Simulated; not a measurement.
Input and command of a plane-wave DFT calculation:

```yaml
crystal:
  lattice:
    - [0.0, 2.9486957352, 2.9486957352]
    - [2.9486957352, 0.0, 2.9486957352]
    - [2.9486957352, 2.9486957352, 0.0]
  atoms:
    - { symbol: Sn, position: [0.0, 0.0, 0.0] }
    - { symbol: As, position: [0.5, 0.5, 0.5] }
basis:
  ecutwfc: 420
kpoints:
  mp_grid: { grid: [12, 12, 12] }
hamiltonian:
  xc: pbesol
scf:
  occupations: { method: gaussian, width: 0.1 }
output:
  forces: true
  stress: true
  eigenvalues: true
```

```bash
dft run input.yaml --threads 1 --pin off --max-ram 2560MiB --backend cpu --events-out ev --progress --plain --runs-dir out
```

Processor: Intel(R) Xeon(R) 6975P-C (Granite Rapids), 1 thread, on a host shared with other jobs.

**Question.** How long does it run, and how much memory does it take?

**Answer.** About 1.9 s on 1 thread of Intel(R) Xeon(R) 6975P-C (Granite Rapids), with other jobs on the host, peak memory 0.39 GiB. It solves 19 bands at 72 k points (the mesh reduced by symmetry) with about 965 plane waves, in 7 SCF iterations.
